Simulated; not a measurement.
The system is EuNi2Ge2.

```
Eu Ge Ni
1.0
    -2.05315    2.05315    5.02463
     2.05315   -2.05315    5.02463
     2.05315    2.05315   -5.02463
Eu Ge Ni
1 2 2
Direct
  0.00000 0.00000 0.00000
  0.36473 0.36473 0.00000
  0.63527 0.63527 0.00000
  0.75000 0.25000 0.50000
  0.25000 0.75000 0.50000
```

The cell is a database's computed one.

| Item | Value |
| --- | --- |
| Program | unnamed code |
| Task | relaxation of cell and atoms |
| Functional | PBEsol |
| Potentials or basis | built-in PAW |
| Cutoff | 420 eV (not typed: the program's choice for these potentials) |
| k mesh | 9 × 9 × 9 |
| Occupations | fermi-dirac, width 0.05 eV |
| Spin | collinear spin, ferromagnetic start |
| Starting moments | [7.0, 0.0, 0.0, 1.0, 1.0] μB |

At the start: volume 16.94 Å³/atom.

Q: Where does the relaxation end?

A: It ends after 5 steps and the volume is 16.34 Å³/atom (-3.6 %); space group I4/mmm (No. 139, to 0.05 Å); moment 6.85 μB per cell.

Step by step:
```csv
step,energy change (eV),largest force (eV/Å),volume (Å³)
1,0.0000,0.0942,84.72
2,-0.0360,0.0438,81.59
3,-0.0363,0.0099,81.73
4,-0.0363,0.0003,81.69
5,-0.0352,0.0001,81.69
```

Final structure:
```
CELL_PARAMETERS angstrom
-2.03027 2.03027 4.95454
2.03027 -2.03027 4.95454
2.03027 2.03027 -4.95454
ATOMIC_POSITIONS crystal
Eu 0.00000 0.00000 0.00000
Ge 0.36771 0.36771 0.00000
Ge 0.63229 0.63229 0.00000
Ni 0.75000 0.25000 0.50000
Ni 0.25000 0.75000 0.50000
```

Caveat: the plane-wave basis is chosen anew once the cell has moved, so the energies of steps on either side of that aren't comparable; without U or exact exchange the f levels are misplaced, which can close gaps and shift moments and volumes; the PAW data sets come from PBE, with cores solved anew for the run's functional, which leaves a small shift of forces and pressure.

A run of the PBEsol cell relaxation behind this (5 atoms in its input) took 3.7 min (wall time) on one thread of Intel Xeon at 2.3 GHz, with a peak memory of 0.84 GiB. Command: `dft run input.yaml --threads 1 --pin off --max-ram 3584MiB --backend cpu --events-out ev --progress --plain --runs-dir out`. The host was shared, and the program was a development build.
